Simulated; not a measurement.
# Two inputs for Si3Mo5

Cell: a computed structure from the Materials Project (it need not be an observed phase).

```cif
data_Si3Mo5
_symmetry_space_group_name_H-M 'P6_3/mcm'
_symmetry_Int_Tables_number 193
_cell_length_a 7.3200
_cell_length_b 7.3200
_cell_length_c 5.0677
_cell_angle_alpha 90.000
_cell_angle_beta 90.000
_cell_angle_gamma 120.000
loop_
_atom_site_label
_atom_site_type_symbol
_atom_site_symmetry_multiplicity
_atom_site_Wyckoff_symbol
_atom_site_fract_x
_atom_site_fract_y
_atom_site_fract_z
Si Si 6 g 0.3929 0.3929 0.7500
Mo7 Mo 4 d 0.6667 0.3333 0.0000
Mo11 Mo 6 g 0.7602 0.7602 0.7500
```

One atom of each set is listed.

Reference run. The numbers come from a DFT calculation (PBE, plane waves and PAW, scalar-relativistic, 420 eV cutoff, Γ-centred 5×5×7 k-points, Fermi–Dirac smearing 0.05 eV).

(1) The input is changed as follows: `basis.xc_grid`: not typed → 2; `kpoints.mp_grid.shift`: not typed → [0.5, 0.5, 0.5]. What happens to V_zz (10²¹ V/m²) and η?

Results:

(1) 

```csv
site,V_zz reference,η reference,V_zz changed,η changed
Si,3.56,0.58,3.54,0.58
Mo7,-5.72,0.00,-5.93,0.00
Mo11,-4.76,0.63,-4.48,0.62
Mo12,-4.76,0.63,-4.46,0.63
```

The largest change of V_zz is on Mo12, from -4.76 to -4.46. In per cent, |V_zz| changes by 0 on Si, -6 to +4 on Mo (all sites that start above 2). SCF iterations: 7 and 7. New warnings: symmetry narrowed by mesh.

On the reference run: The run finds no gap above 0.1 eV (a metal, or nearly one), so the gradients can move by 10 % or more with the k-mesh. Without spin–orbit coupling (the program notes it for Mo) the gradients can shift by some per cent, and by up to a factor of two, as the program warns.

Run times: of two timed runs behind this (inputs of 16 atoms), the shorter took 42 s of wall time and the longer 66 s, on one thread of Arm Neoverse V2. Launch command: `dft run input.yaml --threads 1 --pin off --max-ram 2560MiB --backend cpu --events-out ev --progress --plain --runs-dir out`. The hosts were shared, and the program was a development build.
